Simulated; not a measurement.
Ca3V2O8 — electric field gradients

The cell is a Materials Project structure (computed, not necessarily an observed phase).

```
CELL_PARAMETERS angstrom
4.79468 -2.76079 0.00000
4.79468 2.76079 0.00000
-3.13809 0.00000 6.30347
ATOMIC_POSITIONS crystal
Ca 0.80634 0.80634 0.41087
Ca 0.19366 0.19366 0.58913
Ca 0.00000 0.00000 0.00000
V 0.59677 0.59677 0.78798
V 0.40323 0.40323 0.21202
O 0.22774 0.73899 0.69782
O 0.68426 0.68426 0.05640
O 0.26345 0.26345 0.30282
O 0.73899 0.22774 0.69782
O 0.77226 0.26101 0.30218
O 0.26101 0.77226 0.30218
O 0.31574 0.31574 0.94360
O 0.73655 0.73655 0.69718
```

Atoms are numbered from 1 in the order listed; like atoms form one site, named after its first atom.

Computed with an electronic-structure code: DFT, PBE, plane waves and PAW, scalar-relativistic, 420 eV cutoff, Γ-centred 5×5×4 k-points, Fermi–Dirac smearing 0.02 eV.

C_Q = eQV_zz/h, which is 24.18 MHz for Q = 1 b and V_zz = 10²¹ V/m²; η = (V_xx − V_yy)/V_zz.

⁴³Ca: I = 7/2, Q = -40.80 mb; V-51: I = 7/2, Q = -52.00 mb; ¹⁷O: I = 5/2, Q = -25.58 mb. Quadrupole moments are those of Pyykkö's year-2017 table.

**Question.** Which values are expected at the nuclei?

**Answer.** 

```
site  atoms (order as listed)                                  first shell  V_zz (10²¹ V/m²)     η  C_Q (MHz)
 Ca1                     1, 2  4 O at 2.24–2.39 Å; also 6 O at 2.80–2.90 Å             -6.15  0.02       6.07
 Ca3                        3                           6 O at 2.46–2.48 Å             -5.17  0.02       5.10
   V                     4, 5                           4 O at 1.69–1.72 Å              0.43  0.87     -0.540
  O6             6, 9, 10, 11      1 V at 1.72 Å; also 4 Ca at 2.39–2.90 Å             -1.74  0.40       1.08
  O7                    7, 12           1 V at 1.69 Å; also 1 Ca at 2.24 Å              1.00  0.05     -0.619
  O8                    8, 13      1 V at 1.72 Å; also 4 Ca at 2.39–2.84 Å             -1.73  0.42       1.07
```

At Ca1 V_zz points along its shortest bond, to O (within 2°). At O7 V_zz points along its bond to V (within 1°).

The run took 29 s of wall time (29 s of CPU time) and 0.62 GiB at its peak, on 1 thread of Arm Neoverse V1 (aarch64; 8 cores open to the job, memory cap 2.5 GiB, no GPU), a shared host with a load of 0.7 a core.
